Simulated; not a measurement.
## How stiff is this cell of Ge3N4?

Cell: an entry of the Crystallography Open Database (COD), whose atoms a relaxation with PBE at fixed cell left in place.

```
CELL_PARAMETERS angstrom
0.00000 4.15455 4.15455
4.15455 0.00000 4.15455
4.15455 4.15455 0.00000
ATOMIC_POSITIONS crystal
Ge 0.12500 0.12500 0.12500
Ge 0.62500 0.12500 0.12500
Ge 0.12500 0.12500 0.62500
Ge 0.12500 0.62500 0.12500
Ge 0.50000 0.50000 0.50000
Ge 0.75000 0.75000 0.75000
N 0.88320 0.88320 0.88320
N 0.89960 0.36680 0.36680
N 0.88320 0.88320 0.35040
N 0.36680 0.89960 0.36680
N 0.35040 0.88320 0.88320
N 0.36680 0.36680 0.36680
N 0.88320 0.35040 0.88320
N 0.36680 0.36680 0.89960
```

Atom numbers follow the list; atoms alike are taken as one site, whose name carries the number of the first.

The numbers come from a DFT calculation (PBE, plane waves and PAW, scalar-relativistic, 420 eV cutoff, Γ-centred 6×6×6 k-points, Fermi–Dirac smearing 0.02 eV).

The cell is stretched along z (the third Cartesian axis of the run's cell), x and y held, and the ions relax again each time. Tension counts as positive.

| strain along z (%) | stress along z (GPa) | stress along x (GPa) | gap on the k-mesh (eV) |
| --- | --- | --- | --- |
| -3 | -11.7 | -5.3 | 1.98 |
| -2 | -7.7 | -3.5 | 2.04 |
| -1 | -3.9 | -1.9 | 2.01 |
| 0 | -0.3 | -0.3 | 1.90 |
| +1 | 3.0 | 1.1 | 1.75 |
| +2 | 6.2 | 2.4 | 1.60 |
| +3 | ? | ? | ? |

(1) Estimate the row at +3 % from the others.

Answers

(1) stress along z (GPa): 9.1; stress along x (GPa): 3.6; gap on the k-mesh (eV): 1.46. Worked: parabolas through the other 6 rows give 9.2 and 3.5 GPa at +3 %. Their slopes at zero strain are 348 GPa (C₁₁) and 147 GPa (C₁₂). The gap doesn't change in one direction over the range: it is largest at -2 % (2.04 eV) and smallest at +3 % (1.46 eV), so no single slope describes it.

PBE gaps are too small, by a third to a half in many semiconductors; their changes with strain are better.

All values belong to this cell and structure model.

Time and hardware: 7 timed runs behind this (inputs of 14 atoms) took 2.7 to 5.8 s of wall time each (median 5.5 s), on 4 threads of AMD EPYC 9R45 (Zen 5). Launch command: `dft run input.yaml --threads 4 --pin off --max-ram 8192MiB --backend cpu --events-out ev --progress --plain --runs-dir out`. The hosts were shared, so the times are rough. The program was a development build.
